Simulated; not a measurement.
All numbers below come from DFT PBE, scalar-relativistic, plane waves, PAW. All cells share a 420 eV cutoff and Γ-centred k meshes spaced at most about 0.3 Å⁻¹ (2π included). No spin polarisation.

These are static total energies at zero pressure.

Compare these two cells of PbO, each relaxed at this level.

A.

```cif
data_structure
_symmetry_space_group_name_H-M 'Pca2_1'
_symmetry_Int_Tables_number 29
_cell_length_a 5.7130
_cell_length_b 6.2748
_cell_length_c 5.2138
_cell_angle_alpha 90.000
_cell_angle_beta 90.000
_cell_angle_gamma 90.000
_cell_volume 186.91
loop_
_atom_site_label
_atom_site_type_symbol
_atom_site_symmetry_multiplicity
_atom_site_Wyckoff_symbol
_atom_site_fract_x
_atom_site_fract_y
_atom_site_fract_z
_atom_site_occupancy
Pb1 Pb 4 a 0.47675 0.28777 0.76752 1
O1 O 4 a 0.10008 0.37829 0.85202 1
```

B.

```cif
data_structure
_symmetry_space_group_name_H-M 'P4/nmm:1'
_symmetry_Int_Tables_number 129
_cell_length_a 4.0559
_cell_length_b 4.0559
_cell_length_c 5.5942
_cell_angle_alpha 90.000
_cell_angle_beta 90.000
_cell_angle_gamma 90.000
_cell_volume 92.02
loop_
_atom_site_label
_atom_site_type_symbol
_atom_site_symmetry_multiplicity
_atom_site_Wyckoff_symbol
_atom_site_fract_x
_atom_site_fract_y
_atom_site_fract_z
_atom_site_occupancy
Pb1 Pb 2 c 0.00000 0.50000 0.21287 1
O1 O 2 a 0.00000 0.00000 0.00000 1
```

Question: Which would you expect to be lower, and how large is the difference?

Answer: B is lower, by 16 meV/atom. A has space group Pca2_1 (No. 29), 23.4 Å³/atom and a gap of 2.35 eV on its mesh; B has the litharge type, space group P4/nmm (No. 129), 23.0 Å³/atom and a gap of 1.80 eV. Counting O atoms around Pb (those within 1.25 times the shortest such distance or 1.15 times the sum of covalent radii), A has Pb 3 and B has Pb 4. In A, around Pb lie 3 O at 2.25–2.28 Å; O has 3 Pb at 2.25–2.28 Å. In B, Pb is surrounded by 4 O at 2.35 Å; O has 4 Pb at 2.35 Å and 4 O at 2.87 Å. Origin: A, reached from a Materials Project cell; B, reached from a measured cell (COD), among other starts.

No dispersion correction is applied, so the spacing and binding between layers, chains or molecules are poorly described (Pca2_1, P4/nmm), and this can change margins and order among such cells. Spin–orbit coupling, which can matter for Pb, is left out. Kohn–Sham gaps at this level usually fall short of measured ones. The missing spin–orbit coupling can work the other way here.
